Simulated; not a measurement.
# SiO$_{2}$: stiffness from a series of strains

```xyz
6
Lattice="-2.3740 2.3740 3.7440 2.3740 -2.3740 3.7440 2.3740 2.3740 -3.7440" Properties=species:S:1:pos:R:3 pbc="T T T"
Si    0.0000    0.0000    0.0000
Si    0.0000    2.3740    1.8720
O     1.1870    2.9599    2.8080
O     0.5858    1.1870    0.9360
O    -1.1870    1.7882    2.8080
O    -0.5858    3.5611    0.9360
```

Atoms are numbered in the order listed.

The cell is COD entry 9006285, as deposited and not checked against the literature; nothing was relaxed.

Level of theory: DFT, PBE, all-electron LAPW, scalar-relativistic.

Sampling and basis: a Γ-centred 7×7×7 k mesh, Fermi–Dirac smearing of 0.03 eV, basis error target 1 meV/atom, no spin polarisation.

The strain is applied along the Cartesian axes of the cell as listed (the other components stay zero). Fractional coordinates are held (clamped ions).

σ is the change of stress from the unstrained cell, whose pressure is 3.51 GPa (positive in compression); in σ tension is positive, so slopes are stress–strain coefficients at that pressure.

Only quantities that a quadratic follows smoothly over the whole series are listed; rougher ones are left out.

```tsv
εzz	σzz (GPa)	σxx (GPa)
-0.0300	-6.76	-5.20
-0.0200	-4.47	-3.37
0.0000	0.00	0.00
0.0100	2.18	1.55
0.0200	4.33	3.00
0.0300	6.44	4.38
```

Q: Fit the series and read off the stiffness at zero strain.

A: Least-squares fits y = p0 + p1 x + p2 x² to the rows give σzz (GPa): p1 = 220, p2 = -180; σxx (GPa): p1 = 160, p2 = -460. So C33 = 220 GPa and C13 = 160 GPa, for these axes.

Q: One run, at εzz = -0.0100, is withheld. Predict its row.

A: The fits give -2.22, -1.64; the run gave -2.22, -1.64.

Time and hardware: 7 timed runs behind this (inputs of 6 atoms) took 43 s to 2.9 min of wall time each (median 48 s), on 2 threads of Arm Neoverse V1 or Intel Xeon 6975P-C (Granite Rapids). Launch command: `dft run input.yaml --threads 2 --pin off --max-ram 6144MiB --backend cpu --events-out ev --progress --plain --runs-dir out`. The hosts were shared with other jobs. The program was a development build.
